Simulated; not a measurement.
**LaS under changes of volume**

One of the cells (25.077 Å³/atom); the others are scaled copies at fixed shape and fractional positions:

```
La S
1.0
     0.00000    2.92700    2.92700
     2.92700    0.00000    2.92700
     2.92700    2.92700    0.00000
La S
1 1
Direct
  0.00000 0.00000 0.00000
  0.50000 0.50000 0.50000
```

```yaml
Program: an electronic-structure code
Functional: revPBE0
Potentials_or_basis: built-in PAW
Cutoff: "420 eV (not typed: the program's choice for these potentials)"
k_mesh: 4 × 4 × 4
Occupations: fermi-dirac, width 0.05 eV
Spin: no spin polarisation
```

```tsv
volume (Å³/atom)	energy over the lowest point (meV/atom)	pressure (GPa)
23.572	41.28	7.6
24.074	21.21	5.3
24.575	8.11	3.2
25.077	1.25	1.3
25.578	0.00	-0.4
26.080	?	?
26.581	12.10	-3.3
```

Problem. What does the run at 26.080 Å³/atom give?

Solution. Energy over the lowest point 3.79 meV/atom; pressure -2.0 GPa.

Worked out: A Birch-Murnaghan fit of order 3 (a polynomial in V^(-2/3)) to the other rows has its minimum at 25.45 Å³/atom with B0 = V·E''(V) = 84 GPa and B' = 4.4. It gives 3.79 meV/atom at 26.080 Å³/atom, against the run's 3.79, and -dE/dV = -2.0 GPa, against -2.0.

Energies are extrapolated to zero smearing.

Caveats: all runs use coarse meshes; the magnetic or orbital state may not be the lowest; the PAW data sets come from PBE, with cores solved anew for the run's functional, which leaves a small shift of forces and pressure; the thresholds are loose for stress.

Run times: 7 timed runs behind this (revPBE0 single point; inputs of 2 atoms) took 8.8 to 10 s of wall time each (median 9.1 s), on 2 threads of Arm Neoverse V2. Launch command: `dft run input.yaml --threads 2 --pin off --max-ram 5632MiB --backend cpu --events-out ev --progress --plain --runs-dir out`. The hosts were shared, and the program was a development build.
